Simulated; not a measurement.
All numbers below come from an electronic-structure code, DFT PBE, scalar-relativistic, plane waves, PAW. All cells share a 420 eV cutoff and Γ-centred k meshes spaced at most about 0.3 Å⁻¹ (about 0.25 or finer for metals, 2π included). No spin polarisation.

All energies are static (0 K, no zero-point motion).

Two forms of In2Au were relaxed alike.

A.

```yaml
crystal:
  lattice:
    - [4.57724, 0.00000, 0.00000]
    - [0.00000, 4.57724, 0.00000]
    - [0.00000, 0.00000, 3.71836]
  atoms:
    - { symbol: In, position: [0.00000, 0.50000, 0.50000] }
    - { symbol: In, position: [0.50000, 0.00000, 0.50000] }
    - { symbol: Au, position: [0.00000, 0.00000, 0.00000] }
```

B.

```yaml
crystal:
  lattice:
    - [0.00000, 3.39679, 3.39679]
    - [3.39679, 0.00000, 3.39679]
    - [3.39679, 3.39679, 0.00000]
  atoms:
    - { symbol: In, position: [0.50000, 0.50000, 0.50000] }
    - { symbol: In, position: [0.25000, 0.25000, 0.25000] }
    - { symbol: Au, position: [0.75000, 0.75000, 0.75000] }
```

Problem. Which would you expect to be lower, and how large is the difference?

Solution. A is lower, by 93 meV/atom. A has space group P4/mmm (No. 123), 26.0 Å³/atom and no gap on its mesh; B has space group F-43m (No. 216), 26.1 Å³/atom and no gap. Counting all near atoms (those within 1.25 times the shortest distance at each site; a plus sign parts nearer from farther groups; a slash parts the counts of unlike sites), A has In 8, Au 8 and B has In 8/4+6, Au 4+6. In A, In is surrounded by 4 Au at 2.95 Å, 4 In at 3.24 Å and 2 In at 3.72 Å; Au has 8 In at 2.95 Å. In B, In on its first site is surrounded by 4 Au at 2.94 Å and 4 In at 2.94 Å; In on its second site has 4 In at 2.94 Å and 6 Au at 3.40 Å; Au is surrounded by 4 In at 2.94 Å and 6 In at 3.40 Å. Both come from invented guesses. The lowest form computed isn't among them: it has the fluorite type, space group Fm-3m (No. 225), 25.0 Å³/atom, is reached from a cell as deposited in COD and lies 162 meV/atom below the best shown.

These runs have no spin–orbit coupling, which can matter for Au. Cells relaxed within their symmetry can be saddle points. Some structure types and database cells were kept out of the candidates from the start, so a known form may be missing.
